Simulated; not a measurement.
Wanted: the native input for a run.

```
Task                : single point
Functional          : LDA
Potentials or basis : all-electron LAPW, scalar-relativistic
Cutoff              : 162 eV (chosen from the basis error)
Basis error allowed : 0.001 eV/atom
k mesh              : 7 × 7 × 7
Occupations         : fermi-dirac, width 0.05 eV
Spin                : no spin polarisation
Hubbard terms       : La f U = 3 eV
```

LaSb:

```
La Sb
1.0
     0.00000    3.24500    3.24500
     3.24500    0.00000    3.24500
     3.24500    3.24500    0.00000
La Sb
1 1
Direct
  0.00000 0.00000 0.00000
  0.50000 0.50000 0.50000
```

One way to write it, as run:

input.yaml

```yaml
crystal:
  lattice:
    - [0.0, 3.245, 3.245]
    - [3.245, 0.0, 3.245]
    - [3.245, 3.245, 0.0]
  atoms:
    - { symbol: La, position: [0.0, 0.0, 0.0] }
    - { symbol: Sb, position: [0.5, 0.5, 0.5] }
kpoints:
  mp_grid: { grid: [7, 7, 7] }
scf:
  occupations: { method: fermi_dirac, width: 0.05 }
hamiltonian:
  xc: lda
  pseudopotentials: { kind: all_electron, lapw: { basis_error: 0.001 } }
  hubbard:
    sites: [{ species: La, l: f, u_eff: 3 }]
    double_counting: fll
    projectors: ortho-atomic
output:
  forces: true
  stress: true
  eigenvalues: true
```

Potentials or basis: all-electron LAPW, scalar-relativistic.

Run with:

```bash
$ dft run input.yaml --threads 2 --pin off --max-ram 6144MiB --backend cpu --events-out ev --progress --plain --runs-dir out
```

It gave:

- Pressure: -2.1 GPa
- Band gap on the k mesh: none (metal or under the smearing width)

Caveat: U is the effective U less J, on atomic orbitals that reach past the spheres; U without spin polarisation on a metal has little footing; the U is typed as a test and isn't derived for this compound.

Run time: 4.5 s on 2 threads of Arm Neoverse V1, on a shared host, peak memory 0.3 GiB.
